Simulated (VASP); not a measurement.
The system is CsAu.

```
CELL_PARAMETERS angstrom
4.25800 0.00000 0.00000
0.00000 4.25800 0.00000
0.00000 0.00000 4.25800
ATOMIC_POSITIONS crystal
Cs 0.50000 0.50000 0.50000
Au 0.00000 0.00000 0.00000
```

* Program: VASP 6.6.1
* Task: relaxation of cell and atoms
* Functional: PBE
* Potentials or basis: VASP PAW PBE potentials, release 64 (Cs_sv, Au)
* Cutoff: 600 eV
* k mesh: 6 × 6 × 6
* Occupations: gaussian, width 0.02 eV
* Spin: no spin polarisation

At the start: pressure 1.1 GPa; volume 38.60 Å³/atom.

**Question.** Where does the relaxation end?

**Answer.** Over 4 steps the energy falls by 10.2 meV/atom and the volume is 41.98 Å³/atom (+8.8 %); space group Pm-3m (No. 221, to 0.05 Å).

The path:
| step | energy change (eV) | largest force (eV/Å) | pressure (GPa) | volume (Å³) |
| --- | --- | --- | --- | --- |
| 1 | 0.0000 | 0.0000 | 1.06 | 77.20 |
| 2 | -0.0143 | 0.0000 | 0.54 | 80.09 |
| 3 | -0.0200 | 0.0000 | -0.12 | 84.85 |
| 4 | -0.0204 | 0.0000 | -0.01 | 83.96 |

Final structure:
```cif
data_structure
_symmetry_space_group_name_H-M 'P 1'
_symmetry_Int_Tables_number 1
_cell_length_a 4.3788
_cell_length_b 4.3788
_cell_length_c 4.3788
_cell_angle_alpha 90.000
_cell_angle_beta 90.000
_cell_angle_gamma 90.000
_cell_volume 83.96
loop_
_atom_site_label
_atom_site_type_symbol
_atom_site_fract_x
_atom_site_fract_y
_atom_site_fract_z
_atom_site_occupancy
Cs1 Cs 0.50000 0.50000 0.50000 1
Au1 Au 0.00000 0.00000 0.00000 1
```

Timing: the PBE cell relaxation behind this (2 atoms in its input) took 56 s of wall time on one MPI rank of Intel Xeon Platinum 8375C (Ice Lake). Launch command: `mpirun -np 1 vasp_std > vasp.out`. The host was shared, so the time is rough.
